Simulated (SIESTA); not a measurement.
Crystal: HgSe.

```
CELL_PARAMETERS angstrom
0.00000 3.03900 3.03900
3.03900 0.00000 3.03900
3.03900 3.03900 0.00000
ATOMIC_POSITIONS crystal
Hg 0.00000 0.00000 0.00000
Se 0.75000 0.75000 0.75000
```

| Item | Value |
| --- | --- |
| Program | SIESTA 5.4.2 |
| Task | relaxation of cell and atoms |
| Functional | RPBE |
| Potentials or basis | PseudoDojo 0.4 standard (PBE files) |
| Basis | DZP (energy shift 0.002 Ry) |
| Grid cutoff | 800 Ry |
| Energy shift | 0.002 Ry |
| k mesh | 8 × 8 × 8 |
| Occupations | fermi-dirac, width 0.05 eV |
| Spin | no spin polarisation |

At the start: pressure 8.5 GPa; volume 28.07 Å³/atom.

**Question.** How do energy, volume and symmetry change on relaxing?

**Answer.** Over 6 steps the energy falls by 110.3 meV/atom and the volume is 32.93 Å³/atom (+17.3 %); space group F-43m (No. 216, to 0.05 Å).

The path:
```tsv
step	energy change (eV)	largest force (eV/Å)	pressure (GPa)	volume (Å³)
1	0.0000	0.0000	8.49	56.13
2	-0.0883	0.0005	6.20	58.10
3	-0.1803	0.0011	3.10	61.34
4	-0.2193	0.0015	0.48	64.99
5	-0.2065	0.0013	-1.47	68.77
6	-0.2206	0.0014	-0.01	65.87
```

Final structure:
```yaml
crystal:
  lattice:
    - [0.00046, 3.20562, 3.20562]
    - [3.20562, 0.00046, 3.20562]
    - [3.20562, 3.20562, 0.00046]
  atoms:
    - { symbol: Hg, position: [0.00000, 0.00000, 0.00000] }
    - { symbol: Se, position: [0.75000, 0.75000, 0.75000] }
```

Caveat: semicore shells carry a single zeta, which can move pressures by several GPa and volumes by a few percent; the volume moved by over 15 %; the potentials were made for another functional, which shifts forces and pressure; the volume moved by +17 % from the deposited cell, more than functionals usually miss; the basis of atomic orbitals isn't converged, which shifts pressures, moduli and gaps.

Cost: the RPBE cell relaxation behind this (2 atoms in its input) took 1.8 min on one thread of Arm Neoverse V1. Launch command: `siesta < HgSe.fdf > HgSe.out 2>&1`. The host was shared with other jobs, which can slow a run.
